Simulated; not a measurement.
ScS:

```
Sc S
1.0
     0.00000    2.58300    2.58300
     2.58300    0.00000    2.58300
     2.58300    2.58300    0.00000
Sc S
1 1
Direct
  0.50000 0.50000 0.50000
  0.00000 0.00000 0.00000
```

* Program: an electronic-structure code
* Task: relaxation of cell and atoms
* Functional: PBEsol
* Potentials or basis: built-in PAW
* Cutoff: 420 eV (not typed: the program's choice for these potentials)
* k mesh: 9 × 9 × 9
* Occupations: fermi-dirac, width 0.05 eV
* Spin: no spin polarisation
* Hubbard terms: Sc d U = 7 eV

At the start: volume 17.23 Å³/atom.

Q: Where does the relaxation end?

A: It ends after 4 steps and the volume is 18.98 Å³/atom (+10.1 %); space group Fm-3m (No. 225, to 0.05 Å).

The path:
```csv
step,energy change (eV),largest force (eV/Å),volume (Å³)
1,0.0000,0.0000,34.47
2,-0.0972,0.0000,37.99
3,-0.0972,0.0000,37.96
4,-0.0975,0.0000,37.96
```

Final structure:
```
Sc S
1.0
     0.00000    2.66746    2.66746
     2.66746    0.00000    2.66746
     2.66746    2.66746    0.00000
Sc S
1 1
Direct
  0.50000 0.50000 0.50000
  0.00000 0.00000 0.00000
```

Caveat: the plane-wave basis is chosen anew once the cell has moved, so the energies of steps on either side of that aren't comparable; the volume moved by +10 % from the deposited cell, more than functionals usually miss; U without spin polarisation on a metal has little footing; the PAW data sets come from PBE, with cores solved anew for the run's functional, which leaves a small shift of forces and pressure.

Timing: the PBEsol+U cell relaxation behind this (2 atoms in its input) needed 2.9 s of wall time on 2 threads of Arm Neoverse V2, with a peak memory of 0.32 GiB. The command was `dft run input.yaml --threads 2 --pin off --max-ram 5120MiB --backend cpu --events-out ev --progress --plain --runs-dir out`. The host was shared, so the time is rough. The program was a development build.
